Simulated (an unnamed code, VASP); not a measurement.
**One calculation of GaP, two programs**

File INCAR:

```
PREC     = Accurate       # precision mode
ENCUT    = 520            # plane-wave cutoff, eV
EDIFF    = 1E-6           # SCF threshold, eV
ISMEAR   = 0              # smearing method
SIGMA    = 0.05           # smearing width, eV
LREAL    = F              # projectors in reciprocal space
LASPH    = T              # aspherical terms in the spheres
NELM     = 100            # most SCF steps
ALGO     = Fast           # electronic algorithm
ISIF     = 2              # what is computed and relaxed
LWAVE    = F              # write WAVECAR
LCHARG   = T              # write CHGCAR
GGA      = PE             # functional
LELF     = T              # ELF
LVHAR    = T            
NBANDS   = 26             # bands
```

The input KPOINTS:

```
Automatic mesh
0
Gamma
  9 9 4
```

File POSCAR:

```
GaP
1.0
    3.8811120725      0.0000000000      0.0000000000
   -1.9405560363      3.3611416497      0.0000000000
    0.0000000000      0.0000000000      7.1129691574
Ga P
2 2
Direct
    0.6666666667      0.3333333333      0.4999502976
    0.3333333333      0.6666666667      0.9999502976
    0.6666666667      0.3333333333      0.8740497024
    0.3333333333      0.6666666667      0.3740497024
```

Input for the unnamed code:

```yaml
crystal:
  lattice:
    - [3.8811120725, 0.0, 0.0]
    - [-1.9405560363, 3.3611416497, 0.0]
    - [0.0, 0.0, 7.1129691574]
  atoms:
    - { symbol: Ga, position: [0.6666666667, 0.3333333333, 0.4999502976] }
    - { symbol: Ga, position: [0.3333333333, 0.6666666667, 0.9999502976] }
    - { symbol: P, position: [0.6666666667, 0.3333333333, 0.8740497024] }
    - { symbol: P, position: [0.3333333333, 0.6666666667, 0.3740497024] }
basis:
  ecutwfc: 420
kpoints:
  mp_grid: { grid: [9, 9, 4] }
hamiltonian:
  xc: pbe
scf:
  occupations: { method: gaussian, width: 0.05 }
output:
  forces: true
  stress: true
  eigenvalues: true
```

Change from the starting cell: strain +0.1125 x Voigt [0, 0, 1, 0, 0, 0], atoms carried along.

Alike in both runs: task single point; functional PBE; k mesh 9 × 9 × 4; occupations gaussian, width 0.05 eV; no spin polarisation.

|  | VASP | unnamed code |
| --- | --- | --- |
| version | VASP 6.6.1 | unnamed code |
| potentials or method | VASP PAW PBE potentials, release 64 (Ga_d, P) | scalar-relativistic, plane waves, PAW |
| plane-wave cutoff (eV) | 520 | 420 |
| valence electrons in the cell | 36 | 36 |

The unnamed code gave:

- gap on the k mesh at the Fermi level (eV): 0.39
- least direct gap on the mesh (eV): 0.39
- pressure (GPa): -5.3
- largest component of the traceless stress (GPa): 7.47
- rms of the force components (eV/Å): 0.044

**Question.** Estimate VASP's values.

**Answer.** gap on the k mesh at the Fermi level (eV): 0.38; least direct gap on the mesh (eV): 0.38; pressure (GPa): -5.3; largest component of the traceless stress (GPa): 7.46; rms of the force components (eV/Å): 0.041.

Atom by atom the forces differ by 0.003 eV/Å (rms over components).
